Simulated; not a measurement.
**Sc3InN (Pm-3m) under several functionals**

Plane-wave DFT with scalar-relativistic PAW potentials. The same structure was relaxed (cell and atoms, symmetry kept) in separate runs at each level. No spin polarisation.

How do the levels PBE, PBE+D3(BJ), PBEsol compare?

```csv
level,cutoff (eV),k mesh,V (Å³/atom),a (Å),B0 (GPa)
PBEsol,420,8×8×8,17.223,4.416,–
PBE+D3(BJ),420,8×8×8,17.252,4.418,–
PBE,420,8×8×8,17.858,4.470,105
```

The usual order of volumes, PBEsol < PBE, holds here (17.223, 17.858 Å³/atom). As a rule PBEsol, built on the gradient expansion of slowly varying densities, lies between LDA and PBE; PBE's stronger gradient term for exchange weakens bonds. Adding D3 to PBE changes the volume by -3.4 %; the term is attractive, so it pulls cells in. In metals the pairwise form ignores screening by the conduction electrons and often pulls in too far.

Spin polarisation was left out, and a magnetic state may lie lower.

Cost: 10 of the runs behind this (inputs of 5 atoms) took 3.6 to 29 s of wall time each (median 4.9 s), on one thread of Arm Neoverse V2 or Intel Xeon Platinum 8488C (Sapphire Rapids). The hosts were shared, so the times are rough. The program was a development build.
